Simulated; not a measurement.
**Pb: the effect of functional**

Crystal: Pb.

```
Pb
1.0
     3.05873   -1.76191    0.00000
     3.05873    1.76191    0.00000
    -2.12947    0.00000    6.13559
Pb
2
Cartesian
  4.0111 0.0000 4.4562
  -0.0232 0.0000 1.6794
```

This isn't the form of Pb at room conditions, which is fcc.

The cell isn't the ideal one: volume scaled by 1.02.

Alike in all runs:

- Program: an electronic-structure code
- Task: single point
- Potentials or basis: all-electron LAPW, scalar-relativistic
- Basis error allowed: 0.001 eV/atom
- k mesh: 9 × 9 × 5
- Occupations: fermi-dirac, width 0.05 eV
- Spin: no spin polarisation

```tsv
functional	cutoff	pressure (GPa)	largest force (eV/Å)
LDA	172 eV (chosen from the basis error)	?	?
PBEsol	172 eV (chosen from the basis error)	-2.5	0.17
r2SCAN	171 eV (chosen from the basis error)	-1.1	0.19
```

Problem. What does the run with functional LDA give?

Solution. Pressure -3.8 GPa; largest force 0.21 eV/Å.

Wall time of the runs with 2 atoms in the input: PBEsol single point, 23 s; LDA single point, 24 s; r2SCAN single point, 30 s. They ran on one thread of Intel Xeon Platinum 8488C (Sapphire Rapids). This isn't a like-for-like benchmark. The hosts were shared, and the program was a development build.
